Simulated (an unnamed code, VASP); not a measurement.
GaP in VASP and in the unnamed code

```
CELL_PARAMETERS angstrom
3.80189 0.00000 0.00000
-1.90094 3.29253 0.00000
0.00000 0.00000 6.27613
ATOMIC_POSITIONS crystal
Ga 0.66667 0.33333 0.50024
Ga 0.33333 0.66667 0.00024
P 0.66667 0.33333 0.87376
P 0.33333 0.66667 0.37376
```

Alike in both runs: functional r2SCAN; k mesh 9 × 9 × 4; occupations gaussian, width 0.02 eV; no spin polarisation.

The unnamed code relaxed the structure, and its values are those at the end. VASP's run is a single point on that final structure, the one shown.

|  | VASP | unnamed code |
| --- | --- | --- |
| version | VASP 6.6.1 | unnamed code |
| potentials or method | VASP PAW PBE potentials, release 64 (Ga_d, P) | scalar-relativistic, plane waves, PAW |
| plane-wave cutoff (eV) | 520 | 500 |
| valence electrons in the cell | 36 | 36 |

```tsv
	VASP	unnamed code	unnamed code less VASP
gap on the k mesh at the Fermi level (eV)	1.78	1.78	-0.007
least direct gap on the mesh (eV)	1.83	1.83	+0.003
pressure (GPa)	2.8	2.9	+0.02
```

With one functional, cell and mesh, what is left measures potentials, basis and numerics.

Caveats: the PAW data sets were made with another functional, which shifts forces and pressure a little (VASP); an odd mesh through Γ misses points on the zone boundary, where band edges often lie. r2SCAN opens gaps a little over a GGA but as a rule still falls short of measured ones.

Cost of the runs:

|  | VASP | unnamed code |
| --- | --- | --- |
| wall time | not given | 30 s |
| run on | 1 core | 2 threads |
| processor | Intel Xeon Platinum 8375C (Ice Lake) | Arm Neoverse V1 |
| launch command | `mpirun -np 1 vasp_std > vasp.out` | `dft run input.yaml --threads 2 --pin off --max-ram 5120MiB --backend cpu --events-out ev --progress --plain --runs-dir out` |

Each time is that of a single run on a host shared with other jobs, which can slow it. The unnamed code's time covers its whole relaxation, of 3 steps. The unnamed code was a development build.
